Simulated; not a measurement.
**ThPt2B2C (ThB2Pt2C-type): zero-pressure volume and bulk modulus with RPBE + D4**

The task here is to estimate one member of a computed series from the others.

Computed with an electronic-structure code (DFT RPBE + D4, scalar-relativistic, plane waves, PAW, unless a step's input says otherwise).

14 further runs of the same task are left out: 1 that didn't finish, 13 set aside as unsound or not needed.

## The starting structure

Symmetry: I4/mmm, No. 139, tetragonal system. The conventional cell has a = 3.838 Å, b = 3.838 Å, c = 10.941 Å, α = 90.00°, β = 90.00°, γ = 90.00°. Around B (site symmetry 4mm) lie 1 C at 1.49 Å. Around C (site symmetry 4/mmm) lie 2 B at 1.49 Å. Pt (site symmetry -4m2) has 4 B at 2.29 Å as nearest neighbours. Th (site symmetry 4/mmm) is surrounded by 4 C at 2.71 Å and 8 B at 3.10 Å.

As a file:

```cif
data_structure
_symmetry_space_group_name_H-M 'I4/mmm'
_symmetry_Int_Tables_number 139
_cell_length_a 3.8383
_cell_length_b 3.8383
_cell_length_c 10.9406
_cell_angle_alpha 90.000
_cell_angle_beta 90.000
_cell_angle_gamma 90.000
_cell_volume 161.18
loop_
_atom_site_label
_atom_site_type_symbol
_atom_site_symmetry_multiplicity
_atom_site_Wyckoff_symbol
_atom_site_fract_x
_atom_site_fract_y
_atom_site_fract_z
_atom_site_occupancy
B1 B 4 e 0.50000 0.50000 0.13635 1
C1 C 2 b 0.50000 0.50000 0.00000 1
Pt1 Pt 4 d 0.50000 0.00000 0.25000 1
Th1 Th 2 a 0.00000 0.00000 0.00000 1
```

This cell comes from an earlier session at PBE: 13.432 Å³/atom at 0.01 GPa, on a 8×8×8 mesh, a metal on this mesh.

The first run:

File input.yaml:

```yaml
crystal:
  lattice:
    - [-1.9191582498, 1.9191582498, 5.4702942893]
    - [1.9191582498, -1.9191582498, 5.4702942893]
    - [1.9191582498, 1.9191582498, -5.4702942893]
  atoms:
    - { symbol: B, position: [0.6363526756, 0.6363526756, 0.0] }
    - { symbol: B, position: [0.3636473244, 0.3636473244, 0.0] }
    - { symbol: C, position: [0.5, 0.5, 0.0] }
    - { symbol: Pt, position: [0.25, 0.75, 0.5] }
    - { symbol: Pt, position: [0.75, 0.25, 0.5] }
    - { symbol: Th, position: [0.0, 0.0, 0.0] }
basis:
  ecutwfc: 420
  ecutrho_ratio: 4
kpoints:
  mp_grid: { grid: [8, 8, 8] }
hamiltonian:
  xc: rpbe
  dispersion: d4
scf:
  occupations: { method: gaussian, width: 0.05 }
output:
  forces: true
  stress: true
  eigenvalues: true
relax:
  f_tol: 0.02
  max_steps: 40
  cell: { stress_tol: 0.2, fix: [volume] }
```

Run with:

```console
dft run input.yaml --threads 8 --pin off --max-ram 12288MiB --backend cpu --events-out ev --progress --plain --runs-dir out
```

Steps of the session up to this table: At the given cell; Stepping to 12.791 Å³/atom; Stepping to 12.993 Å³/atom; Volume × 0.98 of the new zero; Volume × 1.02 of the new zero; Volume × 1.04 of the new zero; Volume × 1.06 of the new zero.

One of the session's tables, all rows but one given; the rest of the session is left out.

| volume (Å³/atom) | energy (meV/atom) | pressure (GPa) |
| --- | --- | --- |
| 12.733 | 3.86 | 4.91 |
| 12.993 | 0.00 | -0.01 |
| 13.253 | 3.66 | -4.40 |
| 13.513 | ? | ? |
| 13.773 | 30.43 | -11.84 |

Q: Estimate the row for volume (Å³/atom) = 13.513 from the others.

Worked estimate for «energy (meV/atom)». A straight line through the neighbours (13.253, 3.66) and (13.773, 30.43) gives 3.66 + (30.43 − 3.66) × (13.513 − 13.253) / (13.773 − 13.253) = 17.05; a parabola fitted to 3 rows on both sides gives 13.80.

As computed: energy (meV/atom): 14.04; pressure (GPa): -8.33. In «energy (meV/atom)» the line misses by +3.01 and the parabola by -0.24.

volume (Å³/atom), energy (meV/atom) and a bar:
```
    12.73        3.9 ####
    12.99        0.0 
    13.25        3.7 ####
    13.51       14.0 ##############
    13.77       30.4 ##############################
```

To keep in mind: Spin–orbit coupling is left out, though the cell holds Th; in elements this heavy it can shift levels and gaps by tenths of an eV.

Timing: 8 of the runs behind this (inputs of 6 atoms) needed 3.8 to 5.3 s of wall time each (median 5 s), on 8 threads of Arm Neoverse V2. Of these: PBE fixed-volume relaxation, 3.8 s. The hosts were shared, and the program was a development build.
